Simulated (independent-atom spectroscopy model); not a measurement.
## Microprobe k-ratios of ZnSnAs₂

Material: ZnSnAs₂, density 5.536 g/cm³ (from a cell in the Crystallography Open Database). k-ratios are calculated against notional pure-element standards by Monte Carlo with 8000 tracks; absorption is included, secondary fluorescence is not, and H to Be give no line.

Input settings:

```yaml
task: "epma"
elements: ["Zn", "Sn", "As"]
counts: [1, 1, 2]
density: 5.536   # g/cm^3
beam_energy: 25.0   # keV
take_off_angle: 40   # deg
```

Beam 25 keV at normal incidence, take-off angle 40°.

```csv
line,mass share (%),k-ratio,k / mass fraction,escaping fraction,mean depth (nm)
Zn Kα,19.6,0.200,1.02,0.95,590
Sn Lα,35.5,0.309,0.87,0.71,710
As Lα,44.9,0.189,0.42,0.21,780
```

Run: 1.1 s of CPU time on 1 thread of Intel(R) Xeon(R) Processor @ 2.60GHz (shared host), peak memory 0.87 GiB. The time includes the standards where they had not yet been cached.
